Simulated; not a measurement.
# ZrS2: a sublattice displacement scan

The task, for ZrS2: map the energy as every S atom is pushed off its site.

Computed with an electronic-structure code (DFT PBEsol+D3(BJ), scalar-relativistic, plane waves, PAW, unless a step's input says otherwise).

### Step 1. Starting point

It takes space group P-3m1 (No. 164, trigonal). The conventional cell has a = 3.578 Å, b = 3.578 Å, c = 5.536 Å, α = 90.00°, β = 90.00°, γ = 120.00°. Around Zr (site symmetry -3m) lie 6 S at 2.53 Å. Around S (site symmetry 3m) lie 3 Zr at 2.53 Å.

Coordinates:

```
CELL_PARAMETERS angstrom
3.57836 0.00000 0.00000
-1.78918 3.09895 0.00000
0.00000 0.00000 5.53623
ATOMIC_POSITIONS crystal
Zr 0.00000 0.00000 0.00000
S 0.33333 0.66667 0.26489
S 0.66667 0.33333 0.73511
```

It is the result of an earlier relaxation at this level (volume 20.46 Å³/atom; gap on the mesh: 0.29 eV).

### Step 2. The reference cell

The reference gives a free energy of -5904.1730 eV, pressure 0.00 GPa, largest force 0.003 eV/Å and gap on the mesh 0.29 eV. It was computed beforehand with the settings of the runs below.

### Step 3. Setting up a sublattice displacement scan

Every S atom is moved by x along the Cartesian unit vector (-0.538, -0.311, 0.783); the cell and all other atoms stay fixed. Forces below are components along that vector, summed over the moved atoms.

### Step 4. Point x = -0.300 Å

File input.yaml:

```yaml
crystal:
  lattice:
    - [3.5783614868, 0.0, 0.0]
    - [-1.7891807434, 3.0989519515, 0.0]
    - [0.0, 0.0, 5.53623341]
  atoms:
    - { symbol: Zr, position: [0.0, 0.0, 0.0] }
    - { symbol: S, position: [0.3935120106, 0.6967560053, 0.2224419885] }
    - { symbol: S, position: [0.7268453439, 0.3634226719, 0.6926656903] }
basis:
  ecutwfc: 420
kpoints:
  mp_grid: { grid: [12, 12, 6] }
hamiltonian:
  xc: pbesol
  dispersion: d3bj
scf:
  occupations: { method: gaussian, width: 0.03 }
output:
  forces: true
  stress: true
  eigenvalues: true
```

The run is started by

```
> dft run input.yaml --threads 1 --pin off --max-ram 2560MiB --backend cpu --events-out ev --progress --plain --runs-dir out
```

Standard output (excerpt; [...] marks lines left out):

```text
Warning: RAYON_NUM_THREADS=1 ignored (pool sized by the plan → 1); use --threads N
[...]
Pseudopotentials: kind: paw
Pseudopotential: Zr, paw, valence charge 12, recommended cutoff 420 eV (normal), Zr.paw
Pseudopotential: S, paw, valence charge 6, recommended cutoff 420 eV (normal), S.paw
Functional definition: PBEsol
[...]
Crystal: 3 atoms, lattice volume = 61.392 Å³
Basis set: ecut = 420 eV, 1153 PW (Γ), exchange–correlation on 48×48×80 points (8 copies of the dense FFT grid, shifted against one another)
Bands: 16, of which v1, the nominal top of the filled ones, is band 12 counted from 1 (11 counted from 0)
Symmetry: 2 space group operations
Space group: Cm (ITA 8), of the structure as read, at distance tolerance 3.9e-5 Å
k-points: 242 of 864 (time reversal used)
[...]
SCF iter   1: F=—  HF=-5903.593811 eV  |F-HF|=—  |Δ(HF+E_count)|=         —  Δρ=5.76e-3  dr2=3.53e-2  ethr=1.77e-3  ⟨swp⟩=6.0  Hψ=22225  notcnv=0
[...]
SCF iter   6: F=-5903.585813 eV  HF=-5903.585813 eV  |F-HF|=1.28e-8  |Δ(HF+E_count)|=   4.35e-7  Δρ=5.22e-6  dr2=3.23e-8  ethr=4.17e-10  ⟨swp⟩=5.2  Hψ=16927  notcnv=0
[...]
SCF converged after 6 iterations
Free energy (F): -5903.585813 eV
[...]
E sigma→0 (E₀):  -5903.585813 eV
Fermi energy:    8.938254 eV
[...]
--- Forces (eV/Å), atoms counted from 1 ---
  atom   1  Zr     1.68762494     0.97435071    -4.17132072
  atom   2  S     -1.71332564    -0.98918902     2.53052870
  atom   3  S      0.02569232     0.01483347     1.64081985
[...]
--- Stress (GPa, compression-positive) ---
        7.606727       4.708784      -5.872098
        4.708784       2.169491      -3.390257
       -5.872098      -3.390257       0.871292
  P = ⅓ Tr σ = 3.5492 GPa (35.492 kbar)
--- Band table (eV; the first three rows and the last of 242) ---
  k-point 0: bands = ["-40.1634", "-18.3514", "-18.1927", "-18.1325", "-4.8444", "-2.6688", "3.3389", "5.1183", "5.2064", "8.2984", "8.3886", "8.8022", "10.1677", "10.4283", "11.1515", "13.0481"]
[...]
```

It took 28 s on 1 thread of Arm Neoverse V1, shared host; peak memory 0.52 GiB.

### Step 5. x = 0.225 Å

Edit input.yaml of step 4 so:

```diff
@@ -7,4 +7,4 @@
     - { symbol: Zr, position: [0.0, 0.0, 0.0] }
-    - { symbol: S, position: [0.3935120106, 0.6967560053, 0.2224419885] }
-    - { symbol: S, position: [0.7268453439, 0.3634226719, 0.6926656903] }
+    - { symbol: S, position: [0.2881993254, 0.6440996627, 0.2967227695] }
+    - { symbol: S, position: [0.6215326587, 0.3107663294, 0.7669464713] }
 basis:
```

The run is started by

```
> dft run input.yaml --threads 1 --pin off --max-ram 2560MiB --backend cpu --events-out ev --progress --plain --runs-dir out
```

Standard output (excerpt; [...] marks lines left out):

```text
Warning: RAYON_NUM_THREADS=1 ignored (pool sized by the plan → 1); use --threads N
[...]
[... 4 set-up lines as earlier in the session ...]
[...]
Crystal: 3 atoms, lattice volume = 61.392 Å³
Basis set: ecut = 420 eV, 1153 PW (Γ), exchange–correlation on 48×48×80 points (8 copies of the dense FFT grid, shifted against one another)
Bands: 16, of which v1, the nominal top of the filled ones, is band 12 counted from 1 (11 counted from 0)
[... 2 set-up lines as earlier in the session ...]
k-points: 242 of 864 (time reversal used)
[...]
SCF iter   1: F=—  HF=-5903.872229 eV  |F-HF|=—  |Δ(HF+E_count)|=         —  Δρ=5.65e-3  dr2=3.53e-2  ethr=1.77e-3  ⟨swp⟩=6.0  Hψ=22050  notcnv=0
[...]
SCF iter   7: F=-5903.864464 eV  HF=-5903.864464 eV  |F-HF|=1.55e-10  |Δ(HF+E_count)|=   6.88e-8  Δρ=3.10e-6  dr2=9.18e-9  ethr=4.17e-10  ⟨swp⟩=4.0  Hψ=12847  notcnv=0
[...]
SCF converged after 7 iterations
Free energy (F): -5903.864464 eV
[...]
E sigma→0 (E₀):  -5903.864464 eV
Fermi energy:    8.916505 eV
[...]
--- Forces (eV/Å), atoms counted from 1 ---
  atom   1  Zr    -0.94872451    -0.54774635     2.96512042
  atom   2  S      0.00211421     0.00122064    -1.24648679
  atom   3  S      0.94662089     0.54653182    -1.71868150
[...]
--- Stress (GPa, compression-positive) ---
        4.109171       2.604978      -3.356067
        2.604978       1.101202      -1.937626
       -3.356068      -1.937626       0.487462
  P = ⅓ Tr σ = 1.8993 GPa (18.993 kbar)
--- Band table (eV; the first three rows and the last of 242) ---
  k-point 0: bands = ["-40.1942", "-18.3559", "-18.1950", "-18.1584", "-4.7809", "-2.7004", "3.3711", "5.2949", "5.3661", "8.4026", "8.4181", "8.7466", "10.1218", "10.2750", "10.9474", "13.1008"]
[...]
```

It took 27 s on 1 thread of Arm Neoverse V1, shared host; peak memory 0.52 GiB.

### Step 6. Point x = -0.150 Å

Edit input.yaml of step 5 so:

```diff
@@ -7,4 +7,4 @@
     - { symbol: Zr, position: [0.0, 0.0, 0.0] }
-    - { symbol: S, position: [0.2881993254, 0.6440996627, 0.2967227695] }
-    - { symbol: S, position: [0.6215326587, 0.3107663294, 0.7669464713] }
+    - { symbol: S, position: [0.3634226719, 0.681711336, 0.2436650688] }
+    - { symbol: S, position: [0.6967560053, 0.3483780026, 0.7138887706] }
 basis:
```

The run is started by

```
> dft run input.yaml --threads 1 --pin off --max-ram 2560MiB --backend cpu --events-out ev --progress --plain --runs-dir out
```

Standard output (excerpt; [...] marks lines left out):

```text
[...]
SCF converged after 7 iterations
Free energy (F): -5904.043462 eV
[...]
E sigma→0 (E₀):  -5904.043462 eV
Fermi energy:    8.919040 eV
[...]
--- Forces (eV/Å), atoms counted from 1 ---
  atom   1  Zr     0.46748097     0.26990027    -1.88542192
  atom   2  S     -0.43831157    -0.25305930     1.04222438
  atom   3  S     -0.02917615    -0.01684486     0.84325487
[...]
--- Stress (GPa, compression-positive) ---
        1.756540       1.143763      -1.518039
        1.143763       0.435836      -0.876440
       -1.518039      -0.876440       0.231962
  P = ⅓ Tr σ = 0.8081 GPa (8.081 kbar)
--- Band table (eV; the first three rows and the last of 242) ---
  k-point 0: bands = ["-40.2217", "-18.3728", "-18.1967", "-18.1805", "-4.7259", "-2.7277", "3.3959", "5.4457", "5.4858", "8.4233", "8.4689", "8.7451", "10.0737", "10.1431", "10.7817", "13.1437"]
[...]
```

Run time: 30 s. Hardware: 1 thread of Arm Neoverse V1, shared host; peak memory 0.52 GiB.

### Step 7. Point x = 0.075 Å

Edit input.yaml of step 6 so:

```diff
@@ -7,4 +7,4 @@
     - { symbol: Zr, position: [0.0, 0.0, 0.0] }
-    - { symbol: S, position: [0.3634226719, 0.681711336, 0.2436650688] }
-    - { symbol: S, position: [0.6967560053, 0.3483780026, 0.7138887706] }
+    - { symbol: S, position: [0.318288664, 0.659144332, 0.2754996892] }
+    - { symbol: S, position: [0.6516219974, 0.3258109987, 0.745723391] }
 basis:
@@ -22 +22,5 @@
   eigenvalues: true
+  write_density: true
+  write_potential: true
+  elf: true
+  volumetric_format: npy
```

The run is started by

```
> dft run input.yaml --threads 1 --pin off --max-ram 2560MiB --backend cpu --events-out ev --progress --plain --runs-dir out
```

Standard output (excerpt; [...] marks lines left out):

```text
Warning: RAYON_NUM_THREADS=1 ignored (pool sized by the plan → 1); use --threads N
[...]
[... 4 set-up lines as earlier in the session ...]
[...]
Crystal: 3 atoms, lattice volume = 61.392 Å³
Basis set: ecut = 420 eV, 1153 PW (Γ), exchange–correlation on 48×48×80 points (8 copies of the dense FFT grid, shifted against one another)
Bands: 16, of which v1, the nominal top of the filled ones, is band 12 counted from 1 (11 counted from 0)
[... 2 set-up lines as earlier in the session ...]
k-points: 242 of 864 (time reversal used)
[...]
SCF iter   1: F=—  HF=-5904.149163 eV  |F-HF|=—  |Δ(HF+E_count)|=         —  Δρ=5.42e-3  dr2=3.43e-2  ethr=1.77e-3  ⟨swp⟩=5.9  Hψ=21790  notcnv=0
[...]
SCF iter   6: F=-5904.141885 eV  HF=-5904.141885 eV  |F-HF|=1.32e-8  |Δ(HF+E_count)|=   7.68e-7  Δρ=8.90e-6  dr2=8.39e-8  ethr=4.17e-10  ⟨swp⟩=9.6  Hψ=28398  notcnv=0
[...]
SCF converged after 6 iterations
Free energy (F): -5904.141885 eV
[...]
E sigma→0 (E₀):  -5904.141885 eV
Fermi energy:    8.941216 eV
[...]
--- Forces (eV/Å), atoms counted from 1 ---
  atom   1  Zr    -0.17944270    -0.10360129     0.91113398
  atom   2  S      0.03939143     0.02274265    -0.43306514
  atom   3  S      0.14005319     0.08085975    -0.47783364
[...]
--- Stress (GPa, compression-positive) ---
        0.417420       0.283760      -0.385094
        0.283760       0.089762      -0.222334
       -0.385094      -0.222334       0.086534
  P = ⅓ Tr σ = 0.1979 GPa (1.979 kbar)
--- Band table (eV; the first three rows and the last of 242) ---
  k-point 0: bands = ["-40.2415", "-18.3885", "-18.1999", "-18.1959", "-4.6873", "-2.7470", "3.4122", "5.5496", "5.5611", "8.4411", "8.4590", "8.7864", "10.0354", "10.0527", "10.6726", "13.1723"]
[...]
```

It took 37 s on 1 thread of Arm Neoverse V1, shared host; peak memory 0.51 GiB.

Axes a, b and c in the maps are those of this run's conventional cell (a, b, c = 6.198, 3.578, 5.536 Å).

Density in a lattice plane of the grid's cell (edges 6.20 and 5.54 Å, at 0.000 of the third edge), which holds Zr and S.

Ten even steps from '0' (0.02 e/Å³) to '9' (3.93 e/Å³):
```
997310011100000000000279
763111122211000000000136
211112222221000000000011
000012210221000000000000
000012210121000000000000
000001222221000000000000
000001122210000000000000
000000000000000000000000
000000000000000000000000
000000000000001111000000
000000000000012222110000
000000000000122212210000
000000000000122101221000
000000000000122212221000
211000000000012222211011
763100000000001111111136
997200000000000000001379
698410000000000000001489
```
Columns run along the first of these edges and rows up along the second, over one cell in 24 and 18 even steps from the bottom left corner. Atoms in the plane (fractional): Zr at (0.00, 0.00), S at (0.66, 0.28), S at (0.33, 0.75).

ELF in the same plane.

Ten even steps from '0' (0.00) to '9' (0.90):
```
478634788775321221102687
887347888888631111000378
542379865789852000000124
002699710389862000011000
013799710389852000001100
013799976899841000000000
002589999998510000000000
000146899974101221100000
000001355421025787531000
000000000001479999975200
000000000014799999997410
000000000026898436998620
001110000037996002899620
000111000036897314898410
442100000125898778985224
887300011123688888853478
478620122222356777523797
038731355542223444213883
```
Columns run along the first of these edges and rows up along the second, over one cell in 24 and 18 even steps from the bottom left corner. Atoms in the plane (fractional): Zr at (0.00, 0.00), S at (0.66, 0.28), S at (0.33, 0.75).

Both are smooth fields of the valence electrons: close to the nuclei they are not physical.

Maxima of ELF outside the ion cores: 0.91 beside S, off the lines to its neighbours, 0.8 Å from S.

### Step 8. x = 0.263 Å

File input.yaml:

```yaml
crystal:
  lattice:
    - [3.5783614868, 0.0, 0.0]
    - [-1.7891807434, 3.0989519515, 0.0]
    - [0.0, 0.0, 5.53623341]
  atoms:
    - { symbol: Zr, position: [0.0, 0.0, 0.0] }
    - { symbol: S, position: [0.2806769908, 0.6403384954, 0.3020285396] }
    - { symbol: S, position: [0.6140103241, 0.307005162, 0.7722522414] }
basis:
  ecutwfc: 420
kpoints:
  mp_grid: { grid: [12, 12, 6] }
hamiltonian:
  xc: pbesol
  dispersion: d3bj
scf:
  occupations: { method: gaussian, width: 0.03 }
output:
  forces: true
  stress: true
  eigenvalues: true
```

The run is started by

```
> dft run input.yaml --threads 1 --pin off --max-ram 2560MiB --backend cpu --events-out ev --progress --plain --runs-dir out
```

Standard output (excerpt; [...] marks lines left out):

```text
[...]
SCF converged after 7 iterations
Free energy (F): -5903.738958 eV
[...]
E sigma→0 (E₀):  -5903.738958 eV
Fermi energy:    8.925619 eV
[...]
--- Forces (eV/Å), atoms counted from 1 ---
  atom   1  Zr    -1.28228773    -0.74032917     3.55160699
  atom   2  S     -0.01224975    -0.00707240    -1.44533484
  atom   3  S      1.29454950     0.74740850    -2.10631271
[...]
--- Stress (GPa, compression-positive) ---
        5.705927       3.573268      -4.529887
        3.573268       1.579872      -2.615331
       -4.529887      -2.615331       0.661840
  P = ⅓ Tr σ = 2.6492 GPa (26.492 kbar)
--- Band table (eV; the first three rows and the last of 242) ---
  k-point 0: bands = ["-40.1790", "-18.3510", "-18.1945", "-18.1458", "-4.8120", "-2.6850", "3.3559", "5.2085", "5.2910", "8.3643", "8.3943", "8.7700", "10.1456", "10.3502", "11.0458", "13.0754"]
[...]
```

Wall time 29 s (1 thread of Arm Neoverse V1, shared host); peak memory 0.52 GiB.

### Step 9. Point x = 0.188 Å

Edit input.yaml of step 8 so:

```diff
@@ -7,4 +7,4 @@
     - { symbol: Zr, position: [0.0, 0.0, 0.0] }
-    - { symbol: S, position: [0.2806769908, 0.6403384954, 0.3020285396] }
-    - { symbol: S, position: [0.6140103241, 0.307005162, 0.7722522414] }
+    - { symbol: S, position: [0.2957216601, 0.64786083, 0.2914169995] }
+    - { symbol: S, position: [0.6290549934, 0.3145274967, 0.7616407013] }
 basis:
```

The run is started by

```
> dft run input.yaml --threads 1 --pin off --max-ram 2560MiB --backend cpu --events-out ev --progress --plain --runs-dir out
```

Standard output (excerpt; [...] marks lines left out):

```text
Warning: RAYON_NUM_THREADS=1 ignored (pool sized by the plan → 1); use --threads N
[...]
[... 4 set-up lines as earlier in the session ...]
[...]
Crystal: 3 atoms, lattice volume = 61.392 Å³
Basis set: ecut = 420 eV, 1153 PW (Γ), exchange–correlation on 48×48×80 points (8 copies of the dense FFT grid, shifted against one another)
Bands: 16, of which v1, the nominal top of the filled ones, is band 12 counted from 1 (11 counted from 0)
[... 2 set-up lines as earlier in the session ...]
k-points: 242 of 864 (time reversal used)
[...]
the search or the solves at the SCF's close seem to have found levels that the self-consistency loop had missed (the run counts 1). By its estimate they hold under 1e-12 electrons; where the run keeps them, the occupations were computed again with them
[...]
SCF converged after 7 iterations
Free energy (F): -5903.965119 eV
[...]
E sigma→0 (E₀):  -5903.965119 eV
Fermi energy:    8.913798 eV
[...]
--- Forces (eV/Å), atoms counted from 1 ---
  atom   1  Zr    -0.67963366    -0.39238668     2.41041317
  atom   2  S      0.01643836     0.00949069    -1.04555669
  atom   3  S      0.66320405     0.38290104    -1.36490872
[...]
--- Stress (GPa, compression-positive) ---
        2.798364       1.797035      -2.351248
        1.797035       0.723327      -1.357494
       -2.351248      -1.357494       0.345007
  P = ⅓ Tr σ = 1.2889 GPa (12.889 kbar)
--- Band table (eV; the first three rows and the last of 242) ---
  k-point 0: bands = ["-40.2086", "-18.3638", "-18.1956", "-18.1701", "-4.7518", "-2.7148", "3.3845", "5.3748", "5.4312", "8.4127", "8.4541", "8.7374", "10.0973", "10.2051", "10.8586", "13.1237"]
[...]
```

Wall time 34 s (1 thread of Arm Neoverse V1, shared host); peak memory 0.52 GiB.

### Step 10. At x = 0.113 Å

Edit input.yaml of step 9 so:

```diff
@@ -7,4 +7,4 @@
     - { symbol: Zr, position: [0.0, 0.0, 0.0] }
-    - { symbol: S, position: [0.2957216601, 0.64786083, 0.2914169995] }
-    - { symbol: S, position: [0.6290549934, 0.3145274967, 0.7616407013] }
+    - { symbol: S, position: [0.3107663294, 0.6553831647, 0.2808054593] }
+    - { symbol: S, position: [0.6440996627, 0.3220498314, 0.7510291611] }
 basis:
```

The run is started by

```
> dft run input.yaml --threads 1 --pin off --max-ram 2560MiB --backend cpu --events-out ev --progress --plain --runs-dir out
```

Standard output (excerpt; [...] marks lines left out):

```text
Warning: RAYON_NUM_THREADS=1 ignored (pool sized by the plan → 1); use --threads N
[...]
[... 4 set-up lines as earlier in the session ...]
[...]
Crystal: 3 atoms, lattice volume = 61.392 Å³
Basis set: ecut = 420 eV, 1153 PW (Γ), exchange–correlation on 48×48×80 points (8 copies of the dense FFT grid, shifted against one another)
Bands: 16, of which v1, the nominal top of the filled ones, is band 12 counted from 1 (11 counted from 0)
[... 2 set-up lines as earlier in the session ...]
k-points: 242 of 864 (time reversal used)
[...]
SCF iter   1: F=—  HF=-5904.109169 eV  |F-HF|=—  |Δ(HF+E_count)|=         —  Δρ=5.47e-3  dr2=3.46e-2  ethr=1.77e-3  ⟨swp⟩=5.9  Hψ=21850  notcnv=0
[...]
SCF iter   7: F=-5904.101750 eV  HF=-5904.101750 eV  |F-HF|=8.90e-10  |Δ(HF+E_count)|=   3.77e-8  Δρ=2.99e-6  dr2=8.87e-9  ethr=4.17e-10  ⟨swp⟩=4.0  Hψ=12664  notcnv=0
[...]
SCF converged after 7 iterations
Free energy (F): -5904.101750 eV
[...]
E sigma→0 (E₀):  -5904.101750 eV
Fermi energy:    8.929752 eV
[...]
--- Forces (eV/Å), atoms counted from 1 ---
  atom   1  Zr    -0.30395711    -0.17548972     1.38709320
  atom   2  S      0.03796589     0.02191962    -0.63950024
  atom   3  S      0.26599581     0.15357275    -0.74765867
[...]
--- Stress (GPa, compression-positive) ---
        0.967643       0.640550      -0.860803
        0.640550       0.228000      -0.496985
       -0.860803      -0.496985       0.146319
  P = ⅓ Tr σ = 0.4473 GPa (4.473 kbar)
--- Band table (eV; the first three rows and the last of 242) ---
  k-point 0: bands = ["-40.2329", "-18.3815", "-18.1983", "-18.1893", "-4.7040", "-2.7386", "3.4052", "5.5049", "5.5293", "8.4331", "8.4674", "8.7647", "10.0524", "10.0915", "10.7190", "13.1601"]
[...]
```

Wall time 31 s (1 thread of Arm Neoverse V1, shared host); peak memory 0.52 GiB.

### Step 11. x = 0.037 Å

Edit input.yaml of step 10 so:

```diff
@@ -7,4 +7,4 @@
     - { symbol: Zr, position: [0.0, 0.0, 0.0] }
-    - { symbol: S, position: [0.3107663294, 0.6553831647, 0.2808054593] }
-    - { symbol: S, position: [0.6440996627, 0.3220498314, 0.7510291611] }
+    - { symbol: S, position: [0.3258109987, 0.6629054993, 0.2701939192] }
+    - { symbol: S, position: [0.659144332, 0.329572166, 0.740417621] }
 basis:
```

The run is started by

```
> dft run input.yaml --threads 1 --pin off --max-ram 2560MiB --backend cpu --events-out ev --progress --plain --runs-dir out
```

Standard output (excerpt; [...] marks lines left out):

```text
[...]
SCF converged after 6 iterations
Free energy (F): -5904.165339 eV
[...]
E sigma→0 (E₀):  -5904.165339 eV
Fermi energy:    8.949495 eV
[...]
--- Forces (eV/Å), atoms counted from 1 ---
  atom   1  Zr    -0.08251796    -0.04764177     0.45126401
  atom   2  S      0.02872890     0.01658664    -0.22194087
  atom   3  S      0.05379121     0.03105637    -0.22916422
[...]
--- Stress (GPa, compression-positive) ---
        0.092735       0.070799      -0.096693
        0.070799       0.010984      -0.055826
       -0.096693      -0.055826       0.051211
  P = ⅓ Tr σ = 0.0516 GPa (0.516 kbar)
--- Band table (eV; the first three rows and the last of 242) ---
  k-point 0: bands = ["-40.2470", "-18.3932", "-18.2012", "-18.2002", "-4.6768", "-2.7523", "3.4164", "5.5775", "5.5805", "8.4464", "8.4512", "8.8024", "10.0242", "10.0285", "10.6441", "13.1799"]
[...]
```

Wall time 28 s (1 thread of Arm Neoverse V1, shared host); peak memory 0.52 GiB.

### Step 12. The scan collected

Collected from the runs (energy zero: the undisturbed cell):

```
 x (Å)  ΔE (meV/cell)  force on the moved atoms (eV/Å)  pressure (GPa)  gap on the mesh (eV)
-0.300          587.2                            4.479             3.5                  0.27
-0.150          129.6                            1.812             0.8                  0.35
 0.000            0.0                            0.000             0.0                  0.29
 0.037            7.7                           -0.413             0.1                  0.29
 0.075           31.2                           -0.842             0.2                  0.31
 0.113           71.3                           -1.305             0.4                  0.33
 0.188          207.9                           -2.376             1.3                  0.35
 0.225          308.6                           -3.004             1.9                  0.34
 0.263          434.1                           -3.702             2.6                  0.31
```

Not run, since symmetry makes them alike: 0.300 repeats -0.300, -0.225 repeats 0.225, 0.150 repeats -0.150, -0.075 repeats 0.075. Energy, pressure and gap are the same there.

### Step 13. Outcome

| quantity | value |
| --- | --- |
| force constant along x, from the points at -0.150, 0 and 0.037 Å | 11.22 eV/Å² for the 2 moved atoms together |

**Reading.** Near the site the force constant is 11.22 eV/Å² for the 2 atoms together, 5.61 on average. The step of 0.15 Å is wide, so anharmonic terms mix in. The undisturbed cell stays the lowest of the sampled points. The gap on the mesh stays between 0.27 and 0.35 eV.
